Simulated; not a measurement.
A sublattice moved along a line in LiBr

Computed with DFT LDA, scalar-relativistic, plane waves, PAW. Settings: plane waves to 420 eV, k-mesh 6×6×4 (Γ-centred), Gaussian smearing 0.05 eV. No spin polarisation. Energies are free energies at this smearing, counted from the undisturbed cell; pressure is positive in compression.

The undisturbed cell (as given, not relaxed at this level; it stands at -1.6 GPa; this wurtzite form isn't the usual structure):

```
Li Br
1.0
     4.13987    0.00000    0.00000
    -2.06994    3.58523    0.00000
     0.00000    0.00000    6.69329
Li Br
2 2
Direct
  0.66667 0.33333 0.87688
  0.33333 0.66667 0.37688
  0.66667 0.33333 0.49812
  0.33333 0.66667 0.99812
```

Every Br atom is moved by x along the Cartesian unit vector (0.707, 0.707, 0.000); the cell and all other atoms stay fixed.

```csv
x (Å),ΔE (meV/cell),force along x on the moved atoms (eV/Å),pressure (GPa)
-0.1000,18.6,0.37,-1.5
-0.0500,4.6,0.19,-1.6
0.0000,0.0,0.00,-1.6
0.0125,0.3,-0.05,-1.6
0.0250,1.2,-0.09,-1.6
0.0375,2.6,-0.14,-1.6
0.0625,7.2,-0.23,-1.6
0.0750,10.4,-0.28,-1.5
0.0875,14.2,-0.33,-1.5
```

By symmetry 0.1000 repeats -0.1000, -0.0750 repeats 0.0750, 0.0500 repeats -0.0500, -0.0250 repeats 0.0250 in energy, with the opposite slope along the path.

Time and hardware: 9 of the runs behind this (LDA single point; inputs of 4 atoms) needed 4.3 to 15 s of wall time each (median 15 s), on one thread (processor not recorded). The program was a development build.
